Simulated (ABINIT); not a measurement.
Runs of ABINIT 10.8.3 (patched build) on SrC2. Symmetry: I4/mmm, No. 139, tetragonal system. The conventional cell has a = 4.114 Å, b = 4.114 Å, c = 6.766 Å, α = 90.00°, β = 90.00°, γ = 90.00°. Around Sr (site symmetry 4/mmm) lie 10 C at 2.79 to 2.97 Å. C (site symmetry 4mm) is surrounded by 1 C at 1.19 Å. 

| task | level | potentials or basis | cell | k mesh | cutoff (eV) | cell freedom (optcell) | cutoff smearing ecutsm (Ha) | optimiser (ionmov) | force stop (Ha/bohr) | fine-grid cutoff | gap on the mesh (eV) | pressure (GPa) | relaxed volume (Å³/atom) | largest force (eV/Å) |
| --- | --- | --- | --- | --- | --- | --- | --- | --- | --- | --- | --- | --- | --- | --- |
| relaxation of cell and atoms | LDA | JTH PAW LDA v2.0 | relaxed | 9 × 9 × 9 | 517 | 2 | 0.5 | 2 | 0.0001 | 1034.03 eV | 1.32 | 0.0 | 17.74 | - |
| relaxation of cell and atoms | PBEsol | PseudoDojo NC SR PBEsol v0.4.1 standard | relaxed | 8 × 8 × 8 | 1116 | 2 | 0.5 | 2 | 0.0001 | - | (b) | 0.0 | 18.45 | - |
| single point | PBEsol | PseudoDojo NC SR PBEsol v0.4.1 standard | as given | 9 × 9 × 9 | 1116 | - | - | - | - | - | 1.84 | 5.2 | - | (a) |
| band structure | LDA | JTH PAW LDA v2.0 | as given | 9 × 9 × 9 | 517 | - | - | - | - | 1034.03 eV | 1.81 | 2.7 | - | 6.21 |
| band structure | TB-mBJ | JTH PAW LDA v2.0 | as given | 9 × 9 × 9 | 626 | - | - | - | - | 1224.51 eV | 3.16 | - | - | - |

Alike in all rows: no spin polarisation; smearing fermi-dirac 0.05 eV.

Problem. Estimate the missing entries.

Solution. (a) 6.85; (b) 1.40.

Caveats: the atomic spheres overlap (some runs); an odd mesh through Γ misses points on the zone boundary, where band edges often lie (some runs); forces of over 1 eV/Å show positions far from the minimum, so gaps and moduli don't describe the material at rest (some runs); the constant c of TB-mBJ comes from the pseudo density here, which moves gaps by up to 0.3 eV between sets of potentials (some runs); the PAW data sets were made with another functional, which shifts forces and pressure a little (some runs).

A k mesh can miss the band edges, and the runs leave out spin-orbit coupling on Sr.

Not every run made on this cell is shown here.

Wall-clock times with 3 atoms in the input: LDA band structure, 23 s; PBEsol single point, 33 s; LDA cell relaxation, 2.3 min; TB-mBJ band structure, 4.5 min; PBEsol cell relaxation, 8.9 min. They ran on 4 MPI ranks of various Arm Neoverse and Intel Xeon processors. Launch command: `mpirun --bind-to none -np 4 abinit run.abi > log 2>&1`. The times give a sense of scale, and aren't a controlled comparison. The hosts were shared with other jobs, which can slow a run.
